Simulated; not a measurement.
# TiAu (P-6m2): notebook

The runs below take TiAu through band structure, with LDA, PBEsol, r2SCAN.

Everything below comes from runs of the program. Logs are shortened: lines on timing, memory, paths and dates and some standing lists are left out, and cuts for length are marked.

### Step 1. The crystal as given

Symmetry: P-6m2, No. 187, hexagonal system. Conventional cell: a = 2.986 Å, b = 2.986 Å, c = 4.554 Å, α = 90.00°, β = 90.00°, γ = 120.00°. Au (site symmetry -6m2) is surrounded by 6 Ti at 2.86 Å and 6 Au at 2.99 Å. Ti (site symmetry -6m2) has 6 Au at 2.86 Å and 6 Ti at 2.99 Å as nearest neighbours.

Measurements of this composition are mostly on another form, of space group No. 51.

### Step 2. Band structure, LDA

input.yaml

```yaml
crystal:
  lattice:
    - [2.9864759274, 0.0, 0.0]
    - [-1.4932379637, 2.5863640209, 0.0]
    - [0.0, 0.0, 4.554018]
  atoms:
    - { symbol: Au, position: [0.3333333333, 0.6666666667, 0.5] }
    - { symbol: Ti, position: [0.0, 0.0, 0.0] }
hamiltonian:
  xc: lda
  pseudopotentials: { kind: paw }
kpoints:
  mp_grid: { grid: [6, 6, 4] }
  band_path:
    path:
      - [[0.0, 0.0, 0.0], [0.5, 0.0, 0.0], [0.3333333333, 0.3333333333, 0.0], [0.0, 0.0, 0.0], [0.0, 0.0, 0.5], [0.5, 0.0, 0.5], [0.3333333333, 0.3333333333, 0.5], [0.0, 0.0, 0.5]]
      - [[0.5, 0.0, 0.5], [0.5, 0.0, 0.0]]
      - [[0.3333333333, 0.3333333333, 0.0], [0.3333333333, 0.3333333333, 0.5]]
    npoints: 14
scf:
  occupations: { method: fermi_dirac, width: 0.05 }
  n_extra_bands: 6
output:
  forces: true
  stress: true
  eigenvalues: true
  fatbands: true
```

Potentials or basis: built-in PAW.

On the command line:

```console
$ dft run input.yaml --threads 2 --pin off --max-ram 5632MiB --backend cpu --events-out ev --progress --plain --runs-dir out
```

Output:

```text
Warning: RAYON_NUM_THREADS=2 ignored (pool sized by the plan → 2); use --threads N
scf.n_extra_bands = 6 over 16 filled bands (N_el = 31.0): the run solves 22 bands
Engine: dft, aarch64-unknown-linux-gnu
Pseudopotentials: kind: paw
Pseudopotential: Au, paw, valence charge 19, recommended cutoff 420 eV (normal), Au.paw
Pseudopotential: Ti, paw, valence charge 12, recommended cutoff 420 eV (normal), Ti.paw
Functional definition: SPW92
  exchange = slater_x
  correlation = pw_c
Crystal: 2 atoms, lattice volume = 35.176 Å³
Basis set: ecut = 420 eV, 675 PW (Γ)
Bands: 22, of which v1, the nominal top of the filled ones, is band 16 counted from 1 (15 counted from 0)
Symmetry: 12 space group operations
Space group: P-6m2 (ITA 187), of the structure as read, at distance tolerance 3.3e-5 Å
k-points: 21 of 144 (time reversal used)
Non-local potential: Au, projectors of the file, l = 0: 3, l = 1: 2, l = 2: 2, l = 3: 1
Non-local potential: Ti, projectors of the file, l = 0: 3, l = 1: 2, l = 2: 3, l = 3: 1
PAW form: soft (Blöchl's): semilocal exchange-correlation on the pseudo side does not see the compensation charge
PAW frozen core: Au, regenerated for the run's functional, and the local potential with it (the file was generated under x = pbe(κ = 0.804, μ = 0.2195149727645171), c = pbe(β = 0.06672455060314922))
PAW frozen core: Ti, regenerated for the run's functional, and the local potential with it (the file was generated under x = pbe(κ = 0.804, μ = 0.2195149727645171), c = pbe(β = 0.06672455060314922))
PAW one-centre angular grid: Au, 590 points (default); XC on 64 Gauss nodes
PAW one-centre angular grid: Ti, 590 points (default); XC on 64 Gauss nodes
Initial density: superposition of atomic densities (neutral atoms: chi_scale 0, normalization atom), corrected by the library's trained network
Initial wavefunctions: pseudopotential atomic-orbital guess
Functional: x = slater, c = lda
SCF iter   1: F=—  HF=-15315.555444 eV  |F-HF|=—  |Δ(HF+E_count)|=         —  Δρ=9.30e-3  dr2=4.01e-2  ethr=1.77e-3  ⟨swp⟩=4.5  Hψ=1777  notcnv=0
preconditioner: auto → none  [metal: Δε(μ)=0.031 eV  Ē_g=7.871 eV  σ=0.050 eV  W_gap=0.16  n_scr=8 (ndim 8)  ℏωp=24.2 eV  f_vac=0.000  D(μ)=4.12/eV (n_scr^D=54)  sad-step TF]
SCF iter   2: F=—  HF=-15315.553159 eV  |F-HF|=—  |Δ(HF+E_count)|=   2.28e-3  Δρ=6.42e-3  dr2=2.80e-2  ethr=1.29e-4  ⟨swp⟩=1.0  Hψ=630  notcnv=0
SCF iter   3: F=—  HF=-15315.548727 eV  |F-HF|=—  |Δ(HF+E_count)|=   4.43e-3  Δρ=1.29e-3  dr2=4.87e-4  ethr=9.02e-5  ⟨swp⟩=2.0  Hψ=552  notcnv=0
SCF iter   4: F=—  HF=-15315.548607 eV  |F-HF|=—  |Δ(HF+E_count)|=   1.20e-4  Δρ=3.74e-4  dr2=7.05e-5  ethr=1.57e-6  ⟨swp⟩=2.0  Hψ=658  notcnv=0
SCF iter   5: F=—  HF=-15315.548604 eV  |F-HF|=—  |Δ(HF+E_count)|=   3.10e-6  Δρ=6.35e-5  dr2=2.10e-6  ethr=2.27e-7  ⟨swp⟩=2.0  Hψ=540  notcnv=0  defer=2
SCF iter   6: F=-15315.548603 eV  HF=-15315.548603 eV  |F-HF|=4.50e-8  |Δ(HF+E_count)|=   2.39e-7  Δρ=1.38e-5  dr2=6.32e-8  ethr=3.23e-10  ⟨swp⟩=5.5  Hψ=1907  notcnv=0
SCF 1 converged in 6 iterations: F = -15315.548603 eV  dr2 = 6.32e-8
NSCF: frozen V_eff on 129 k-points
SCF converged after 6 iterations
Free energy (F): -15315.548603 eV
Harris-Foulkes:  -15315.548603 eV  (|F-HF|=4.50e-8)
Internal energy: -15315.517059 eV  (E = F + TS)
E sigma→0 (E₀):  -15315.532831 eV
Entropy (-TS):   -0.031544 eV (-15.772 meV/atom)
Fermi energy:    16.375612 eV
--- Per-component energies (eV) ---
  E_band       = -417.376013
  E_kinetic    = 875.138126
  E_local      = -2779.110657  (includes V_loc(G=0)·N_el)
  E_nonlocal   = 91.268096
  E_hartree    = 1164.460069
  E_xc         = -323.363431
  E_vxc        = -396.637757  (∫ρ·V_xc dr)
  E_paw        = -10421.011667  (= ΣΔE_a)
  E_vpaw       = -536.949643  (= ΣTr[D̂ρ^β])
  E_aug_tail   = 0.001392  (compensation charges beyond the density's cutoff)
  E_ewald      = -3923.747656
  E_core_change = 0.848668  (= ΣΔE_core)
  E_smearing   = -0.031544  (= −TS)
  E_closure    = -0.000000  (closes the sum)
  Σ components = -15315.548603   (vs F -15315.548603, Δ=0.00e0)
--- Forces (eV/Å), atoms counted from 1 ---
  atom   1  Au     0.00000000     0.00000000     0.00000000
  atom   2  Ti    -0.00000000     0.00000000     0.00000000
  max |Σ_I F_I| component: 1.11e-16 eV/Å
--- Stress (GPa, compression-positive) ---
      -10.812883      -0.000000       0.000000
        0.000000     -10.812883       0.000000
        0.000000       0.000000     -12.354794
  P = ⅓ Tr σ = -11.3269 GPa (-113.269 kbar)
--- Band table (eV; the first three rows and the last of 21) ---
  k-point 0: bands = ["-89.7175", "-41.0981", "-40.9105", "-40.9105", "-40.0744", "-16.7272", "-16.3614", "-16.3614", "7.7685", "10.3367", "11.7300", "11.7300", "12.6738", "12.6738", "15.4338", "16.5202", "17.1556", "17.1556", "18.5429", "18.5429", "22.7840", "30.3475"]
  k-point 1: bands = ["-89.7175", "-41.1023", "-40.9105", "-40.9105", "-40.0695", "-16.7337", "-16.3615", "-16.3615", "8.1550", "10.5777", "11.6987", "11.6987", "12.6585", "12.6585", "13.8698", "16.3381", "17.2710", "17.2710", "18.5517", "18.5517", "25.1759", "29.9332"]
  k-point 2: bands = ["-89.7175", "-41.1066", "-40.9105", "-40.9105", "-40.0646", "-16.7402", "-16.3616", "-16.3616", "8.6167", "11.5964", "11.6719", "11.6719", "11.7117", "12.6360", "12.6360", "16.2155", "17.4244", "17.4244", "18.5212", "18.5212", "29.1745", "29.3141"]
  k-point 20: bands = ["-89.7125", "-41.0836", "-40.9887", "-40.9878", "-40.0054", "-16.6627", "-16.6429", "-16.6427", "11.0443", "11.2293", "11.6437", "11.6613", "11.6652", "15.7727", "15.7830", "16.1115", "16.7118", "18.4381", "20.5396", "21.4333", "22.2821", "22.8403"]
```

Wall time 5.1 s (2 threads of Arm Neoverse V1, shared host); peak memory 0.31 GiB.

What came out:

* Free energy: -15315.5486 eV
* Pressure: -11.3 GPa
* Band gap on the k mesh: none (metal or under the smearing width)

Stress tensor (GPa, compression positive):
```
-10.81   0.00   0.00
  0.00 -10.81   0.00
  0.00   0.00 -12.35
```

Levels at the corners of the path, in eV from the Fermi level:
| point | band 14 | band 15 | band 16 | band 17 | band 18 | band 19 |
| --- | --- | --- | --- | --- | --- | --- |
| Γ | -3.70 | -0.94 | 0.14 | 0.78 | 0.78 | 2.17 |
| M | -2.19 | -0.67 | -0.43 | 0.65 | 2.20 | 3.08 |
| K | -0.24 | -0.17 | -0.06 | 1.10 | 1.58 | 2.97 |
| Γ | -3.70 | -0.94 | 0.14 | 0.78 | 0.78 | 2.17 |
| A | -3.74 | -3.74 | -0.16 | 1.05 | 1.05 | 2.15 |
| L | -1.50 | -1.18 | 0.52 | 0.83 | 1.33 | 2.60 |
| H | -0.60 | -0.59 | -0.26 | 0.34 | 2.06 | 4.16 |
| A | -3.74 | -3.74 | -0.16 | 1.05 | 1.05 | 2.15 |
| L | -1.50 | -1.18 | 0.52 | 0.83 | 1.33 | 2.60 |
| M | -2.19 | -0.67 | -0.43 | 0.65 | 2.20 | 3.08 |
| K | -0.24 | -0.17 | -0.06 | 1.10 | 1.58 | 2.97 |
| H | -0.60 | -0.59 | -0.26 | 0.34 | 2.06 | 4.16 |

Caveat: the k mesh is coarse (spacing up to 0.40 Å⁻¹), so the values aren't converged; spin-orbit coupling is left out, which moves the levels of the heavy elements; the PAW data sets come from PBE, with cores solved anew for the run's functional, which leaves a small shift of forces and pressure.

### Step 3. Band structure, PBEsol

Edit input.yaml of step 2 so:

```diff
@@ -9,3 +9,3 @@
 hamiltonian:
-  xc: lda
+  xc: pbesol
   pseudopotentials: { kind: paw }
@@ -26,2 +26,6 @@
   eigenvalues: true
-  fatbands: true
+  fatbands: false
+  write_density: true
+  write_potential: true
+  elf: true
+  volumetric_format: npy
```

Potentials or basis: built-in PAW.

On the command line:

```console
$ dft run input.yaml --threads 2 --pin off --max-ram 5632MiB --backend cpu --events-out ev --progress --plain --runs-dir out
```

Output:

```text
Warning: RAYON_NUM_THREADS=2 ignored (pool sized by the plan → 2); use --threads N
scf.n_extra_bands = 6 over 16 filled bands (N_el = 31.0): the run solves 22 bands
[... 4 set-up lines as earlier in the session ...]
Functional definition: PBEsol
  exchange = pbesol_x
  correlation = pbesol_c
Crystal: 2 atoms, lattice volume = 35.176 Å³
Basis set: ecut = 420 eV, 675 PW (Γ), exchange–correlation on 40×40×64 points (8 copies of the dense FFT grid, shifted against one another)
Bands: 22, of which v1, the nominal top of the filled ones, is band 16 counted from 1 (15 counted from 0)
[... 2 set-up lines as earlier in the session ...]
k-points: 21 of 144 (time reversal used)
[... 9 set-up lines as earlier in the session ...]
Functional: x = pbesol(κ = 0.804, μ = 0.12345679012345678), c = pbesol(β = 0.046)
SCF iter   1: F=—  HF=-15481.321734 eV  |F-HF|=—  |Δ(HF+E_count)|=         —  Δρ=1.03e-2  dr2=6.26e-2  ethr=1.77e-3  ⟨swp⟩=4.5  Hψ=1772  notcnv=0
preconditioner: auto → none  [metal: Δε(μ)=0.049 eV  Ē_g=7.919 eV  σ=0.050 eV  W_gap=0.24  n_scr=8 (ndim 8)  ℏωp=24.2 eV  f_vac=0.000  D(μ)=4.20/eV (n_scr^D=54)  sad-step TF]
SCF iter   2: F=—  HF=-15481.318995 eV  |F-HF|=—  |Δ(HF+E_count)|=   2.74e-3  Δρ=7.65e-3  dr2=4.47e-2  ethr=2.02e-4  ⟨swp⟩=1.0  Hψ=630  notcnv=0  defer=2
SCF iter   3: F=—  HF=-15481.312501 eV  |F-HF|=—  |Δ(HF+E_count)|=   6.49e-3  Δρ=1.67e-3  dr2=7.86e-4  ethr=1.44e-4  ⟨swp⟩=2.0  Hψ=563  notcnv=0  defer=2
SCF iter   4: F=—  HF=-15481.312331 eV  |F-HF|=—  |Δ(HF+E_count)|=   1.71e-4  Δρ=5.75e-4  dr2=1.63e-4  ethr=2.53e-6  ⟨swp⟩=2.4  Hψ=804  notcnv=0  defer=4
SCF iter   5: F=—  HF=-15481.312305 eV  |F-HF|=—  |Δ(HF+E_count)|=   2.52e-5  Δρ=6.41e-5  dr2=9.78e-7  ethr=5.24e-7  ⟨swp⟩=2.0  Hψ=544  notcnv=0  defer=4
SCF iter   6: F=—  HF=-15481.312283 eV  |F-HF|=—  |Δ(HF+E_count)|=   2.27e-5  Δρ=1.24e-5  dr2=3.20e-8  ethr=3.23e-10  ⟨swp⟩=10.4  Hψ=2861  notcnv=0
SCF iter   7: F=-15481.312283 eV  HF=-15481.312283 eV  |F-HF|=4.15e-10  |Δ(HF+E_count)|=   8.17e-9  Δρ=1.06e-6  dr2=5.22e-10  ethr=1.03e-10  ⟨swp⟩=5.0  Hψ=2285  notcnv=0
SCF 1 converged in 7 iterations: F = -15481.312283 eV  dr2 = 5.22e-10
NSCF: frozen V_eff on 129 k-points
SCF converged after 7 iterations
Free energy (F): -15481.312283 eV
Harris-Foulkes:  -15481.312283 eV  (|F-HF|=4.15e-10)
Internal energy: -15481.279945 eV  (E = F + TS)
E sigma→0 (E₀):  -15481.296114 eV
Entropy (-TS):   -0.032337 eV (-16.169 meV/atom)
Fermi energy:    16.569451 eV
--- Per-component energies (eV) ---
  E_band       = -412.701024
  E_kinetic    = 874.758510
  E_local      = -2771.005425  (includes V_loc(G=0)·N_el)
  E_nonlocal   = 84.808190
  E_hartree    = 1163.616380
  E_xc         = -323.384880
  E_vxc        = -396.250667  (∫ρ·V_xc dr)
  E_paw        = -10586.775419  (= ΣΔE_a)
  E_vpaw       = -532.245982  (= ΣTr[D̂ρ^β])
  E_aug_tail   = 0.001492  (compensation charges beyond the density's cutoff)
  E_ewald      = -3923.747656
  E_core_change = 0.448863  (= ΣΔE_core)
  E_smearing   = -0.032337  (= −TS)
  E_closure    = 0.000000  (closes the sum)
  Σ components = -15481.312283   (vs F -15481.312283, Δ=0.00e0)
--- Forces (eV/Å), atoms counted from 1 ---
  atom   1  Au    -0.00000000     0.00000000     0.00000000
  atom   2  Ti     0.00000000     0.00000000     0.00000000
  max |Σ_I F_I| component: 1.02e-16 eV/Å
--- Stress (GPa, compression-positive) ---
       -6.944472       0.000000       0.000000
        0.000000      -6.944472       0.000000
        0.000000       0.000000      -7.810672
  P = ⅓ Tr σ = -7.2332 GPa (-72.332 kbar)
--- Band table (eV; the first three rows and the last of 21) ---
  k-point 0: bands = ["-89.4297", "-40.8829", "-40.6992", "-40.6992", "-40.2260", "-16.6769", "-16.3135", "-16.3135", "7.9548", "10.5162", "11.9226", "11.9226", "12.8687", "12.8687", "15.6371", "16.6578", "17.3757", "17.3757", "18.7682", "18.7682", "23.0041", "30.4395"]
  k-point 1: bands = ["-89.4296", "-40.8896", "-40.6992", "-40.6992", "-40.2188", "-16.6833", "-16.3136", "-16.3136", "8.3450", "10.7524", "11.8917", "11.8917", "12.8530", "12.8530", "14.0290", "16.5432", "17.4913", "17.4913", "18.7775", "18.7775", "25.3682", "30.0260"]
  k-point 2: bands = ["-89.4296", "-40.8960", "-40.6992", "-40.6992", "-40.2116", "-16.6896", "-16.3137", "-16.3137", "8.8140", "11.7847", "11.8456", "11.8651", "11.8651", "12.8304", "12.8304", "16.4346", "17.6445", "17.6445", "18.7478", "18.7478", "29.2861", "29.4607"]
  k-point 20: bands = ["-89.4246", "-40.8684", "-40.7775", "-40.7766", "-40.1589", "-16.6133", "-16.5911", "-16.5911", "11.2357", "11.4105", "11.8247", "11.8509", "11.8603", "15.9533", "15.9964", "16.3109", "16.9017", "18.6654", "20.7145", "21.6877", "22.4752", "23.0245"]
```

Wall time 3.9 s (2 threads of Arm Neoverse V1, shared host); peak memory 0.32 GiB.

What came out:

```
Free energy            : -15481.3123 eV
Pressure               : -7.2 GPa
Band gap on the k mesh : none (metal or under the smearing width)
```

Levels at the corners of the path, in eV from the Fermi level:
```tsv
point	band 14	band 15	band 16	band 17	band 18	band 19
Γ	-3.70	-0.93	0.09	0.81	0.81	2.20
M	-2.22	-0.67	-0.42	0.65	2.23	3.11
K	-0.22	-0.16	-0.08	1.12	1.60	3.02
Γ	-3.70	-0.93	0.09	0.81	0.81	2.20
A	-3.74	-3.74	-0.13	1.08	1.08	2.18
L	-1.50	-1.19	0.53	0.80	1.36	2.60
H	-0.62	-0.57	-0.26	0.33	2.10	4.15
A	-3.74	-3.74	-0.13	1.08	1.08	2.18
L	-1.50	-1.19	0.53	0.80	1.36	2.60
M	-2.22	-0.67	-0.42	0.65	2.23	3.11
K	-0.22	-0.16	-0.08	1.12	1.60	3.02
H	-0.62	-0.57	-0.26	0.33	2.10	4.15
```

Caveat: the k mesh is coarse (spacing up to 0.40 Å⁻¹), so the values aren't converged; spin-orbit coupling is left out, which moves the levels of the heavy elements; the PAW data sets come from PBE, with cores solved anew for the run's functional, which leaves a small shift of forces and pressure.

### Step 4. Band structure, r2SCAN

Edit input.yaml of step 3 so:

```diff
@@ -9,3 +9,3 @@
 hamiltonian:
-  xc: pbesol
+  xc: r2scan
   pseudopotentials: { kind: paw }
@@ -27,5 +27 @@
   fatbands: false
-  write_density: true
-  write_potential: true
-  elf: true
-  volumetric_format: npy
```

On the command line:

```console
$ dft run input.yaml --threads 2 --pin off --max-ram 5632MiB --backend cpu --events-out ev --progress --plain --runs-dir out
```

It took 6.7 s on 2 threads of Arm Neoverse V1, shared host; peak memory 0.39 GiB.

The run converged. Its results:

* Free energy: -15668.1521 eV
* Pressure: -3.5 GPa
* Band gap on the k mesh: none (metal or under the smearing width)

Stress tensor (GPa, compression positive):
```
-2.69  0.00  0.00
 0.00 -2.69  0.00
 0.00  0.00 -5.26
```

Levels at the corners of the path, in eV from the Fermi level:
| point | band 13 | band 14 | band 15 | band 16 | band 17 | band 18 | band 19 | band 20 |
| --- | --- | --- | --- | --- | --- | --- | --- | --- |
| Γ | -3.96 | -3.96 | -0.94 | 0.04 | 0.88 | 0.88 | 2.31 | 2.31 |
| M | -2.75 | -2.26 | -0.70 | -0.41 | 0.64 | 2.32 | 3.24 | 4.31 |
| K | -5.00 | -0.23 | -0.22 | -0.13 | 1.26 | 1.66 | 3.18 | 4.38 |
| Γ | -3.96 | -3.96 | -0.94 | 0.04 | 0.88 | 0.88 | 2.31 | 2.31 |
| A | -4.99 | -4.00 | -4.00 | -0.02 | 1.16 | 1.16 | 2.28 | 2.28 |
| L | -2.76 | -1.60 | -1.22 | 0.59 | 0.77 | 1.45 | 2.71 | 3.25 |
| H | -4.95 | -0.75 | -0.60 | -0.26 | 0.33 | 2.24 | 4.39 | 5.31 |
| A | -4.99 | -4.00 | -4.00 | -0.02 | 1.16 | 1.16 | 2.28 | 2.28 |
| L | -2.76 | -1.60 | -1.22 | 0.59 | 0.77 | 1.45 | 2.71 | 3.25 |
| M | -2.75 | -2.26 | -0.70 | -0.41 | 0.64 | 2.32 | 3.24 | 4.31 |
| K | -5.00 | -0.23 | -0.22 | -0.13 | 1.26 | 1.66 | 3.18 | 4.38 |
| H | -4.95 | -0.75 | -0.60 | -0.26 | 0.33 | 2.24 | 4.39 | 5.31 |

Caveat: the k mesh is coarse (spacing up to 0.40 Å⁻¹), so the values aren't converged; spin-orbit coupling is left out, which moves the levels of the heavy elements; the PAW data sets come from PBE, with cores solved anew for the run's functional, which leaves a small shift of forces and pressure.

### Step 5. The runs side by side

```csv
level,cutoff (eV),gap on the mesh (eV),pressure (GPa)
LDA,420,none,-11.3
PBEsol,420,none,-7.2
r2SCAN,500,none,-3.5
```

Alike in all rows: task band structure; potentials or basis built-in PAW; no spin polarisation; cell as given; k mesh 6 × 6 × 4; smearing fermi-dirac 0.05 eV; the mesh is coarse, so values aren't converged.

Caveats: all runs use coarse meshes; spin-orbit coupling is left out, which moves the levels of the heavy elements; the PAW data sets come from PBE, with cores solved anew for the run's functional, which leaves a small shift of forces and pressure.

Absolute energies hang on the potentials; compare differences alone.
